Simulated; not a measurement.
The system is InSe.

```xyz
4
Lattice="2.0000 1.1547 8.4400 -2.0000 1.1547 8.4400 0.0000 -2.3094 8.4400" Properties=species:S:1:pos:R:3 pbc="T T T"
In    0.0000    0.0000   22.4994
In    0.0000    0.0000    0.0000
Se    0.0000    0.0000    4.3525
Se    0.0000    0.0000    9.7102
```

Base run:

```yaml
Program: an electronic-structure code
Functional: LDA
Potentials_or_basis: all-electron LAPW, scalar-relativistic
Cutoff: 251 eV (chosen from the basis error)
Basis_error_allowed: 0.002 eV/atom
k_mesh: 8 × 8 × 8
Occupations: fermi-dirac, width 0.05 eV
Spin: no spin polarisation
```

Its results: band gap on the k mesh 0.22 eV, direct; pressure -1.5 GPa; largest force 0.237 eV/Å.

**Question.** The run is repeated on the same cell with these changes: functional from LDA to r2SCAN. What comes out?

**Answer.** Band gap on the k mesh 0.88 eV, direct; pressure 1.1 GPa; largest force 0.237 eV/Å.

r2SCAN gives the wider gap, since meta-GGAs in the generalised Kohn-Sham scheme recover part of the derivative discontinuity.

Caveats: spin-orbit coupling is left out, which moves the levels of the heavy elements.

A k mesh can miss the band edges.

Wall times with 4 atoms in the input: LDA band structure, 82 s; r2SCAN band structure, 95 s. They ran on 2 threads of Arm Neoverse V2. Each time covers all that its run computed. The hosts were shared with other jobs. The program was a development build.
